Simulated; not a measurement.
An input for the program (CuI (Marshite)):

File input.yaml:

```yaml
crystal:
  lattice:
    - [0.0, 3.0315, 3.0315]
    - [3.0315, 0.0, 3.0315]
    - [3.0315, 3.0315, 0.0]
  atoms:
    - { symbol: I, position: [0.008169, 0.014892, -0.026721] }
    - { symbol: Cu, position: [0.752003, 0.743057, 0.765899] }
kpoints:
  mp_grid: { grid: [4, 4, 4] }
scf:
  occupations: { method: fermi_dirac, width: 0.1 }
hamiltonian:
  xc: r2scan0
  pseudopotentials: { kind: all_electron, datasets: crystal }
output:
  forces: true
  stress: true
```

Potentials or basis: all-electron PAW datasets made for the crystal.

Run with:

```bash
$ dft run input.yaml --threads 1 --pin off --max-ram 2560MiB --backend cpu --events-out ev --progress --plain --runs-dir out
```

How does this run end?

The run stopped without a result. It printed:

Output:

```text
[... 15 lines left out ...]
Error: memory limit exceeded: the `hybrid cycle` phase needs 3.02 GiB against the run's memory maximum of 2.50 GiB; largest carriers: site augmentations 2.60 GiB, unmodelled-tail allowance 0.28 GiB, ion tables 0.06 GiB, density mixer 0.04 GiB, steps of outer waves 0.01 GiB; this run sums exchange and correlation above basis.xc_grid: 1 (its plan line states the level, which a resume's fixed deck keeps): xc box scratch, where this phase holds it, is freed by typing basis.xc_grid: 1 where that is served, the dense box, on which forces and the stress change with where the atoms sit on the grid; above 1 it holds sets of fields, each of the dense FFT grid's size, one where xc_sum_sets_ram_shed is told, and more where that grid is small for the threads, which a lower --threads can ease, or where more sets divide its points along the first axis more evenly among the threads; basis.xc_grid: 2 can
```

The r2SCAN0 single point behind this (2 atoms in its input) lasted 1.6 s of wall time on one thread of Intel Xeon Platinum 8488C (Sapphire Rapids). The host was shared, and the program was a development build.
